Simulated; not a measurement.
## How far is PAW off for TiSb?

```
Ti Sb
1.0
     4.10330    0.00000    0.00000
    -2.05165    3.55356    0.00000
     0.00000    0.00000    6.28360
Ti Sb
2 2
Direct
  0.00000 0.00000 0.00000
  0.00000 0.00000 0.50000
  0.33333 0.66667 0.25000
  0.66667 0.33333 0.75000
```

Atoms are numbered in the order listed.

The geometry is COD entry 1531830, unchecked; take it as a test cell.

Spin–orbit coupling is left out, though it moves levels of the heavy atoms by tenths of an eV or more.

Methods: DFT, PBE, PAW with the program's default frozen-core files, scalar-relativistic; DFT, PBE, all-electron PAW with datasets made for the crystal, scalar-relativistic; DFT, PBE, all-electron LAPW, scalar-relativistic.

For PAW: a Γ-centred 12×12×7 k mesh, Fermi–Dirac smearing of 0.03 eV, cutoff 420 eV, no spin polarisation. The crystal-made all-electron datasets (AE datasets) take a cutoff of 240 eV at this cell. LAPW targets a basis error of 1 meV/atom. The runs share mesh, smearing and spin set-up. Plane-wave (PAW) pressures include the program's estimate of the Pulay term.

Stress and pressure are positive in compression.

No spin–orbit coupling: at heavy atoms the gradients can be off by tens of per cent for that reason.

In a metal, gradients converge slowly with the k mesh: the values move by tens of per cent from one mesh to another, at times in sign, so only the comparison on one mesh counts.

Levels count from the Fermi level.

| quantity | PAW | AE datasets | LAPW |
| --- | --- | --- | --- |
| pressure (GPa) | -2.63 | -2.63 | -2.63 |
| stress xx (GPa) | -2.50 | -2.50 | -2.50 |
| stress zz (GPa) | -2.88 | -2.89 | -2.89 |
| highest filled level at Γ (eV) | -0.036 | -0.036 | -0.036 |
| lowest empty level at Γ (eV) | 0.892 | 0.892 | 0.892 |
| highest filled level at M (eV) | -1.255 | -1.255 | -1.255 |
| lowest empty level at M (eV) | 0.582 | 0.582 | 0.582 |
| highest filled level at H (eV) | -1.883 | -1.883 | -1.883 |
| lowest empty level at H (eV) | 0.245 | 0.245 | 0.245 |
| field gradient Vzz at Ti1 (10²¹ V/m²) | -5.55 | -5.52 | – |
| field gradient Vzz at Sb3 (10²¹ V/m²) | 3.39 | 3.41 | – |

Time and hardware: 3 timed runs behind this (inputs of 4 atoms) needed 46 s to 1.8 min of wall time each, on one thread (processor not recorded). The program was a development build.
